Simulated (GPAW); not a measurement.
# CuO (Tenorite) (Cc) in GPAW: equation of state

Aim: energy against volume of CuO (Tenorite) in PBEsol, for its equilibrium volume and stiffness.

Program: GPAW 26.7.0. These are calculated values, not measurements. Logs are shortened: lines on timing, memory, paths and dates and some standing lists are left out, and cuts for length are marked. The log counts tension as positive stress, the text compression.

**1. The crystal as given**

The structure is monoclinic, space group Cc (No. 9). The conventional cell has a = 4.689 Å, b = 3.427 Å, c = 5.132 Å, α = 90.00°, β = 99.65°, γ = 90.00°. Around Cu (site symmetry 1) lie 4 O at 1.91 to 2.02 Å. Around O (site symmetry 1) lie 4 Cu at 1.91 to 2.02 Å.

**2. Equation of state, PBEsol**

Input file run.py:

```python
from ase import Atoms
from ase.eos import EquationOfState
from ase.io import Trajectory
from ase.units import GPa
from ase.parallel import parprint
from gpaw import GPAW, PW, setup_paths

setup_paths.insert(0, '.')

atoms = Atoms(['Cu', 'Cu', 'O', 'O'],
              cell=[[2.34465, -1.7134, 0.0],
                    [2.34465, 1.7134, 0.0],
                    [-0.8605543552, 0.0, 5.0594363927]],
              scaled_positions=[[0.4968, 0.0032, 0.5],
                                [0.0032, 0.4968, 0.0],
                                [0.4056, 0.5714, 0.7537],
                                [0.5714, 0.4056, 0.2537]],
              pbc=True)

traj = Trajectory('eos.traj', 'w')
volumes, energies = [], []
for x in [0.94, 0.96, 0.98, 1.0, 1.02, 1.04, 1.06]:
    a = atoms.copy()
    a.set_cell(atoms.cell * x**(1 / 3), scale_atoms=True)
    calc = GPAW(mode=PW(800),
                xc='PBEsol',
                kpts={'size': (10, 10, 5), 'gamma': True},
                occupations={'name': 'fermi-dirac', 'width': 0.05},
                nbands=33,
                convergence={'density': 1e-05, 'energy': 1e-05},
                maxiter=150,
                txt=f'eos-{x:.2f}.txt')
    a.calc = calc
    energies.append(a.get_potential_energy(force_consistent=True))
    volumes.append(a.get_volume())
    p = -a.get_stress()[:3].mean() / GPa
    calc.write(f'eos-{x:.2f}.gpw')
    traj.write(a)
    parprint(f'{x:.2f} {volumes[-1]:10.4f} A^3 {energies[-1]:14.6f} eV {p:9.3f} GPa', flush=True)

v0, e0, B = EquationOfState(volumes, energies, eos='birchmurnaghan').fit()
parprint(f'V0 = {v0:.4f} A^3, E0 = {e0:.6f} eV, B0 = {B / GPa:.2f} GPa')
```

Potentials or basis: PAW data sets generated in the run's folder for this functional, pw.

The run is started by

```sh
> gpaw-setup -f PBEsol Cu O
> OMP_NUM_THREADS=1 mpirun -n 4 gpaw python run.py
```

Standard output:

```text
__  _  _
 | _ |_)|_||  |
 |__||  | ||/\| - 26.7.0

Input parameters:
  mode=PW(ecut=800.0),
  convergence={'density': 1e-05, 'energy': 1e-05},
  kpts=MonkhorstPack(size=(10, 10, 5), gamma=True),
  maxiter=150,
  nbands=33,
  occupations=Occupations(name='fermi-dirac', width=0.05),
  xc=XC(name='PBEsol')

Diagonalizing LCAO Hamiltonian
Converting LCAO to pw mode

          O

       Cu
          O
         Cu

Atoms  # Å, Bohr magnetons
|   | symbol |        x |         y |        z |    initial magnetic moments |
|---|--------|----------|-----------|----------|-----------------------------|
| 0 |     Cu | 0.726900 | -0.828470 | 2.478077 | ( 0.0000,  0.0000,  0.0000) |
| 1 |     Cu | 1.148393 |  0.828470 | 0.000000 | ( 0.0000,  0.0000,  0.0000) |
| 2 |      O | 1.608601 |  0.278283 | 3.735453 | ( 0.0000,  0.0000,  0.0000) |
| 3 |      O | 2.030095 | -0.278283 | 1.257376 | ( 0.0000,  0.0000,  0.0000) |

Unit cell  # Å
| periodic |         x |         y |        z |  lengths |    angles |
|----------|-----------|-----------|----------|----------|-----------|
|      yes |  2.296787 | -1.678423 | 0.000000 | 2.844702 | 97.780819 |
|      yes |  2.296787 |  1.678423 | 0.000000 | 2.844702 | 97.780819 |
|      yes | -0.842987 |  0.000000 | 4.956154 | 5.027334 | 72.316432 |

Number of symmetries: 1
Symmetry operations  # r_c * U_cc + t_c -> r_c
|   | kind |            matrix            |
|---|------|------------------------------|
| 0 |  E   |  1, 0, 0,  0, 1, 0,  0, 0, 1 |

BZ-sampling:
  Number of BZ points: 500
  Number of IBZ points: 252

  Monkhorst-Pack size: [10, 10, 5]
  Monkhorst-Pack shift: [0.05, 0.05, 0.0]

K-points  # in reciprocal-cell coordinates
|     |                                coordinates |     weight |
|-----|--------------------------------------------|------------|
|   0 | (  0.00000000,   0.00000000,   0.00000000) | 0.00200000 |
|   1 | (  0.00000000,   0.00000000,   0.20000000) | 0.00400000 |
|   2 | (  0.00000000,   0.00000000,   0.40000000) | 0.00400000 |
|   3 | (  0.00000000,   0.10000000,  -0.40000000) | 0.00400000 |
|   4 | (  0.00000000,   0.10000000,  -0.20000000) | 0.00400000 |
|   5 | (  0.00000000,   0.10000000,   0.00000000) | 0.00400000 |
|   6 | (  0.00000000,   0.10000000,   0.20000000) | 0.00400000 |
|   7 | (  0.00000000,   0.10000000,   0.40000000) | 0.00400000 |
|   8 | (  0.00000000,   0.20000000,  -0.40000000) | 0.00400000 |
|   9 | (  0.00000000,   0.20000000,  -0.20000000) | 0.00400000 |
| ... |                                            |            |
| 251 | (  0.50000000,   0.50000000,   0.40000000) | 0.00400000 |

Plane wave coefficients: 1993
Cutoff: 800.0 eV

Spin-components: 1 (collinear spins)
Bands:           33
Projectors:      22
Spin-degeneracy: 2
Datatype:        complex128

Parallelization:
  kpt:    4
  domain: 1
  band:   1

Density:
  Valence electrons: 34.0
  Components: 1
  Grid points: [20 20 35]
  Charge: 0.0  # |e|

Potential:
  Grid points: [20 20 35]

species:
  Cu:
    name:    Copper
    Z:       29.0
    valence: 11
    core:    18
    charge:  0.0  # [|e|]
    compensation charges:
      type: gauss
      rc: 0.33  # [Å]
      lmax: 2
    cutoffs:
      filter: 2.06  # [Å]
      core: 2.43  # [Å]
    projectors
    | kind |    occ | energy [eV] | rcut [Å] |
    |------|--------|-------------|----------|
    |   4s |  1.000 |      -4.607 |    1.164 |
    |   4p |  0.000 |      -0.637 |    1.164 |
    |   3d | 10.000 |      -5.060 |    1.058 |
    |    s |        |      22.604 |    1.164 |
    |    p |        |      26.574 |    1.164 |
    |    d |        |      22.151 |    1.058 |

    Using partial waves for Cu as LCAO basis

  O:
    name:    Oxygen
    Z:       8.0
    valence: 6
    core:    2
    charge:  0.0  # [|e|]
    compensation charges:
      type: gauss
      rc: 0.21  # [Å]
      lmax: 2
    cutoffs:
      filter: 1.17  # [Å]
      core: 0.83  # [Å]
    projectors
    | kind |    occ | energy [eV] | rcut [Å] |
    |------|--------|-------------|----------|
    |   2s |  2.000 |     -23.808 |    0.688 |
    |   2p |  4.000 |      -8.972 |    0.598 |
    |    s |        |       3.404 |    0.688 |
    |    p |        |      18.239 |    0.598 |
    |    d |        |       0.000 |    0.619 |

    Using partial waves for O as LCAO basis

Reference energy: -94036.894853  # eV

eigensolver:
  PPCG
  Converge bands: occupied
  niter=2

density mixing:
  MSR1-Mixer
  Pratt-step length: 0.05
  Maximum mixing coefficient: 0.75
  Old densities: 10
  SVD Regularization: 0.005
  Good broyden scale: 1.0
  Trust region scale: 1.0
  Backstep threshold: 4.0
  History deletion threshold: 6.0
  Fourier metric: weight=20.0, sigma=0.015

occupation numbers:
  Fermi-Dirac:
    width: 0.0500  # eV

poisson solver:
  ecut: 6400.0  # eV

xc functional:
  name: PBEsol with 2 nearest neighbor stencil

convergence criteria:
- Maximum integral of absolute [dens]ity change: 1e-05 electrons / valence electron
- Maximum [total energy] change in last 3 cyles: 1e-05 eV / valence electron
- Maximum integral of absolute [eigenst]ate change: 4e-08 eV^2 / valence electron
maximum number of iterations: 150

SCF iterations
|iter     | |      energy | eigst |  dens |
|---------|-|-------------|-------|-------|
|iter:   1| |  -27.284399 | +0.24 |       |
|iter:   2| |  -24.890619 | -1.86 | -0.90 |
|iter:   3| |  -21.473984 | -1.25 | -1.00 |
|iter:   4| |  -21.422992 | -3.50 | -1.63 |
|iter:   5| |  -21.407011 | -3.29 | -1.79 |
|iter:   6| |  -21.393623 | -3.68 | -2.09 |
|iter:   7| |  -21.386318 | -4.50 | -2.27 |
|iter:   8| |  -21.386307 | -6.03 | -3.08 |
|iter:   9| |  -21.386315c| -5.88 | -3.27 |
|iter:  10| |  -21.386313c| -7.69c| -4.27 |
|iter:  11| |  -21.386313c| -8.19c| -4.63 |
|iter:  12| |  -21.386312c| -7.84c| -4.82 |
|iter:  13| |  -21.386312c| -8.73c| -5.40c|

Converged in 13 steps
Energy contributions relative to reference atoms: (reference = -94036.894853)

Energy contributions:
  Kinetic:           5.031591
  Coulomb:          -9.112461
  Zero:              0.647470
  External:          0.000000
  Xc:              -17.943836
  Entropy:          -0.018153
  Spinorbit:         0.000000
  ----------------------------
  Free energy:     -21.395389
  Extrapolated:    -21.386312

dipole moment: (-8.111769, -0.000000, -10.795661)  # |e|*Ang

Fermi level: 7.250
Eigenvalues  # (at kpt = [0.000, 0.000, 0.000])
| band index |      eig [eV] | occ [0-2] |
|------------|---------------|-----------|
|          0 |       -13.196 |     2.000 |
|        ... |               |           |
|          8 |         3.896 |     2.000 |
|          9 |         4.234 |     2.000 |
|         10 |         4.322 |     2.000 |
|         11 |         4.488 |     2.000 |
|         12 |         4.715 |     2.000 |
|         13 |         4.841 |     2.000 |
[... 8 lines left out ...]
|         22 |        23.094 |     0.000 |
|         23 |        23.776 |     0.000 |
|        ... |               |           |
|         32 |        31.654 |     0.000 |

No gap
No difference between direct/indirect transitions

Stress tensor  # eV/Ang^3
|         x |         y |         z |
|-----------|-----------|-----------|
| -0.084902 | -0.000000 |  0.022749 |
| -0.000000 | -0.069868 | -0.000000 |
|  0.022749 | -0.000000 | -0.090632 |

# Writing to eos-0.94.gpw (mode='')
```

stdout:

```text
0.94    38.2117 A^3     -21.395389 eV    13.106 GPa
0.96    39.0248 A^3     -21.452994 eV     8.182 GPa
0.98    39.8378 A^3     -21.487054 eV     3.793 GPa
1.00    40.6508 A^3     -21.499859 eV    -0.125 GPa
1.02    41.4638 A^3     -21.493900 eV    -3.617 GPa
1.04    42.2768 A^3     -21.471085 eV    -6.733 GPa
1.06    43.0898 A^3     -21.433345 eV    -9.507 GPa
V0 = 40.7851 A^3, E0 = -21.500122 eV, B0 = 182.52 GPa
```

Run time: 9.6 min. Hardware: 4 MPI ranks of Arm Neoverse V2, shared host; peak memory 0.56 GiB.

Results:

- Equilibrium volume: 10.20 Å³/atom
- Bulk modulus at fixed shape and positions: 183 GPa
- Pressure derivative of the bulk modulus: 4.7

Energy against volume, from the lowest point:
```csv
volume (Å³/atom),energy (meV/atom)
9.553,26.12
9.756,11.72
9.959,3.20
10.163,0.00
10.366,1.49
10.569,7.19
10.772,16.63
```

Caveat: with this Cu data set, volumes or pressures lay over 1.5 % or 2 GPa off other programs in two to four cells of ten; the cell was scaled at fixed shape and fractional positions, which overstates the stiffness of a crystal with free parameters, most of all of layers and chains; the run has no spin polarisation.
